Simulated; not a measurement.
Input of a run:

File input.yaml:

```yaml
crystal:
  lattice:
    - [4.26, 0.0, 0.0]
    - [0.0, 4.26, 0.0]
    - [0.0, 0.0, 4.26]
  atoms:
    - { symbol: Cu, position: [0.75, 0.25, 0.75] }
    - { symbol: Cu, position: [0.75, 0.75, 0.25] }
    - { symbol: Cu, position: [0.25, 0.75, 0.75] }
    - { symbol: Cu, position: [0.25, 0.25, 0.25] }
    - { symbol: O, position: [0.5, 0.5, 0.5] }
    - { symbol: O, position: [0.0, 0.0, 0.0] }
hamiltonian:
  xc: pbe
  pseudopotentials: { kind: paw }
  dispersion: d4
kpoints:
  mp_grid: { grid: [6, 6, 6] }
scf:
  occupations: { method: tetrahedron }
output:
  forces: true
  stress: true
relax:
  f_tol: 0.01
  max_steps: 40
  cell: { stress_tol: 0.05 }
```

Potentials or basis: built-in PAW.

Launch:

```console
$ dft run input.yaml --threads 2 --pin off --max-ram 5632MiB --backend cpu --events-out ev --progress --plain --runs-dir out
```

Predict the band gap on the k mesh.

0.54 eV, direct.

What does it give for the relaxed cell?

a = 4.253 Å, b = 4.253 Å, c = 4.253 Å, α = 90.00°, β = 90.00°, γ = 90.00°.

Predict the space group after relaxing (to 0.05 Å).

Pn-3m (No. 224).

Final structure:
```
CELL_PARAMETERS angstrom
4.25327 0.00000 0.00000
0.00000 4.25327 0.00000
0.00000 0.00000 4.25327
ATOMIC_POSITIONS crystal
Cu 0.75000 0.25000 0.75000
Cu 0.75000 0.75000 0.25000
Cu 0.25000 0.75000 0.75000
Cu 0.25000 0.25000 0.25000
O 0.50000 0.50000 0.50000
O 0.00000 0.00000 0.00000
```

Caveat: the plane-wave basis is chosen anew once the cell has moved, so the energies of steps on either side of that aren't comparable; with tetrahedron occupations forces and stress needn't match the slope of the energy. A k mesh can miss the band edges.

The PBE+D4 cell relaxation behind this (6 atoms in its input) took 51 s (wall time) on 2 threads of Intel Xeon at 2.5 GHz (Skylake/Cascade Lake), with a peak memory of 0.42 GiB. The host was shared, and the program was a development build.
